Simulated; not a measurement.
**Na2BeF4: field gradients at two levels of theory**

Cell: an entry of the Crystallography Open Database (COD), its atoms then relaxed with PBE in this cell.

```cif
data_structure
_symmetry_space_group_name_H-M 'P 1'
_symmetry_Int_Tables_number 1
_cell_length_a 5.5590
_cell_length_b 8.0703
_cell_length_c 8.8983
_cell_angle_alpha 90.000
_cell_angle_beta 118.706
_cell_angle_gamma 90.000
_cell_volume 350.14
loop_
_atom_site_label
_atom_site_type_symbol
_atom_site_fract_x
_atom_site_fract_y
_atom_site_fract_z
_atom_site_occupancy
Na1 Na 0.91107 0.15598 0.62554 1
Na2 Na 0.08893 0.65598 0.87446 1
Na3 Na 0.08893 0.84402 0.37446 1
Na4 Na 0.91107 0.34402 0.12554 1
Na5 Na 0.64470 0.01297 0.86527 1
Na6 Na 0.35530 0.51297 0.63473 1
Na7 Na 0.35530 0.98703 0.13473 1
Na8 Na 0.64470 0.48703 0.36527 1
Be9 Be 0.25230 0.30384 0.96101 1
Be10 Be 0.74770 0.80384 0.53899 1
Be11 Be 0.74770 0.69616 0.03899 1
Be12 Be 0.25230 0.19616 0.46101 1
F13 F 0.71117 0.56742 0.89901 1
F14 F 0.28883 0.06742 0.60099 1
F15 F 0.28883 0.43258 0.10099 1
F16 F 0.71117 0.93258 0.39901 1
F17 F 0.01083 0.18331 0.93081 1
F18 F 0.98917 0.68331 0.56919 1
F19 F 0.98917 0.81669 0.06919 1
F20 F 0.01083 0.31669 0.43081 1
F21 F 0.17344 0.39282 0.79009 1
F22 F 0.82656 0.89282 0.70991 1
F23 F 0.82656 0.60718 0.20991 1
F24 F 0.17344 0.10718 0.29009 1
F25 F 0.48366 0.80540 0.97918 1
F26 F 0.51634 0.30540 0.52082 1
F27 F 0.51634 0.19460 0.02082 1
F28 F 0.48366 0.69460 0.47918 1
```

Sites (sets of like atoms) are named by element and the number of their first atom in this list.

First run. The numbers come from a DFT calculation (PBE, plane waves and PAW, scalar-relativistic, 420 eV cutoff, Γ-centred 5×3×3 k-points, Fermi–Dirac smearing 0.02 eV).

```json
{"site": "Na1", "atom": "1", "V_zz (10²¹ V/m²)": "0.57", "η": "0.67"}
{"site": "Na5", "atom": "5", "V_zz (10²¹ V/m²)": "-0.42", "η": "0.85"}
{"site": "Be", "atom": "9", "V_zz (10²¹ V/m²)": "0.074", "η": "0.98"}
{"site": "F13", "atom": "13", "V_zz (10²¹ V/m²)": "5.38", "η": "0.06"}
{"site": "F17", "atom": "17", "V_zz (10²¹ V/m²)": "5.50", "η": "0.13"}
{"site": "F21", "atom": "21", "V_zz (10²¹ V/m²)": "5.13", "η": "0.34"}
{"site": "F25", "atom": "25", "V_zz (10²¹ V/m²)": "5.26", "η": "0.18"}
```

Second run. The same atoms and settings, except that the functional is r2SCAN and the cutoff is 500 eV.

(1) What does the second run give?

Results:

(1) 

| site | atom | V_zz | η | change of V_zz |
| --- | --- | --- | --- | --- |
| Na1 | 1 | 0.60 | 0.71 | +0.03 |
| Na5 | 5 | -0.43 | 0.84 | -0.01 |
| Be | 9 | 0.074 | 0.97 | 0.00 |
| F13 | 13 | 5.24 | 0.09 | -0.14 |
| F17 | 17 | 5.32 | 0.12 | -0.18 |
| F21 | 21 | 4.96 | 0.34 | -0.17 |
| F25 | 25 | 5.14 | 0.15 | -0.12 |

The largest change of V_zz is on F17, from 5.50 to 5.32. In per cent, |V_zz| changes by +5 on Na, -3 to -2 on F (all sites that start above 0.5).

Run times: of two timed runs behind this (inputs of 28 atoms), the shorter took 2.5 min of wall time and the longer 2.8 min, on one thread of Arm Neoverse V1. Launch command: `dft run input.yaml --threads 1 --pin off --max-ram 3072MiB --backend cpu --events-out ev --progress --plain --runs-dir out`. The hosts were shared, so the times are rough. The program was a development build.
